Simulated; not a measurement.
How the vibrations of Al2Cu change with volume

Level of theory: DFT PBE, scalar-relativistic, plane waves, PAW. Cutoff 420 eV, 14×14×14 k-points (Γ-centred), Fermi-Dirac smearing of 0.15 eV. No spin polarisation. Phonons by linear response, acoustic sum rule imposed.

The cell, relaxed at this level:
```cif
data_structure
_symmetry_space_group_name_H-M 'Fm-3m'
_symmetry_Int_Tables_number 225
_cell_length_a 5.7849
_cell_length_b 5.7849
_cell_length_c 5.7849
_cell_angle_alpha 90.000
_cell_angle_beta 90.000
_cell_angle_gamma 90.000
_cell_volume 193.59
loop_
_atom_site_label
_atom_site_type_symbol
_atom_site_symmetry_multiplicity
_atom_site_Wyckoff_symbol
_atom_site_fract_x
_atom_site_fract_y
_atom_site_fract_z
_atom_site_occupancy
Al1 Al 8 c 0.75000 0.25000 0.25000 1
Cu1 Cu 4 b 0.00000 0.50000 0.00000 1
```

In a metal, frequencies depend on the k mesh and the smearing, soft modes most.

Cells at 0.98 and 1.02 times the equilibrium volume were relaxed in shape and atoms as far as symmetry leaves them free; γ = −d ln ν / d ln V, modes matched by rank.

Task: Give the optical frequencies at Γ (cm⁻¹) at the three volumes and the mode Grüneisen parameters.

Result:
```
0.98 V    V  1.02 V     γ  degeneracy
   265  255     246  1.83           3
   284  273     262  1.96           3
```

Task: What pressures hold the two strained cells, and what bulk modulus follows?

Result: 2.02 GPa at 0.98 V and -1.81 GPa at 1.02 V, so B = −dP/d ln V ≈ 96 GPa.

Cost: 6 runs of about 3.1 core-minutes in all, on AMD EPYC 7R43 (Zen 3) (shared hosts).